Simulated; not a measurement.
# MoN2: the change of force along direction and pressure with displacement

One atom of a crystal moved along a line, all else fixed, by plane-wave density functional theory with PAW datasets, free energies less that of the undisturbed cell, pressure positive in compression; scalar-relativistic. The results are calculated, by an electronic-structure code.

The cell before atoms are moved (space group C2/m, No. 12):
```
cell vectors (Å)
   5.3561    -1.7519     0.6797
   5.3561     1.7519     0.6797
  -1.0904     0.0000     3.5545
atoms (fractions of the cell vectors)
Mo  0.37350  0.37350  0.68720
Mo  0.62650  0.62650  0.31280
N   0.19590  0.19590  0.28920
N   0.80410  0.80410  0.71080
N   0.44020  0.44020  0.22310
N   0.55980  0.55980  0.77690
```

Settings of every row: functional PBEsol; dispersion none; spin none; wave cutoff 420 eV; k mesh 14x14x14; occupations gaussian; smearing width 0.15 eV; k shift 0x0x0; start relaxed; moved atom 3; direction 0, 0, 1 Cartesian unit vector.

Limits: the cell comes from a prototype or a list of computed structures and needn't be the stable phase.

```csv
row,displacement (Å),force along direction (eV/Å summed over the moved atoms),pressure (GPa),energy change (eV a cell)
1,-0.6,3.0682,-6.085,0.9441
2,-0.3,1.5846,-3.397,0.2497
3,0,-0.0008,0.004,0
4,0.15,?,?,?
5,0.45,-4.2222,7.445,0.8501
6,0.6,-6.1355,11.474,1.6247
```

Question: what force along direction and pressure should row 4 give?

Worked fit of force along direction. Take t = displacement, in Å. The shown rows have t = -0.6, -0.3, 0, 0.45, 0.6. Least squares give force along direction = −0.11718 − 7.53316 × t − 3.94056 × t² eV/Å summed over the moved atoms; a straight line predicts inner rows, each left out in turn, worse (root mean square 0.69 against 0.27 eV/Å summed over the moved atoms). The rows lie off it by 0.0841, -0.2035, 0.1164, 0.0829, -0.0798 (root mean square 0.12 eV/Å summed over the moved atoms). The withheld row has t = 0.15, so the fit gives −0.11718 − 7.53316 × (0.15) − 3.94056 × (0.15)² = -1.3358 eV/Å summed over the moved atoms.

The calculation gave -1.1062 eV/Å summed over the moved atoms. The fit lies 0.2296 eV/Å summed over the moved atoms (21 % of the value, 2.5 % of the column's range) below it; its largest miss of a shown row is 0.2035 eV/Å summed over the moved atoms.

Worked fit of pressure. Take t = displacement, in Å. The shown rows have t = -0.6, -0.3, 0, 0.45, 0.6. Least squares give pressure = −0.0078 + 14.2627 × t + 7.2501 × t² GPa; a straight line predicts inner rows, each left out in turn, worse (root mean square 1.2 against 0.46 GPa). The rows lie off it by -0.130, 0.237, 0.012, -0.434, 0.314 (root mean square 0.27 GPa). The withheld row has t = 0.15, so the fit gives −0.0078 + 14.2627 × (0.15) + 7.2501 × (0.15)² = 2.295 GPa.

The calculation gave 1.961 GPa. The fit lies 0.334 GPa (17 % of the value, 1.9 % of the column's range) above it; its largest miss of a shown row is 0.434 GPa.

The other values of row 4: energy change 0.0793 eV a cell.
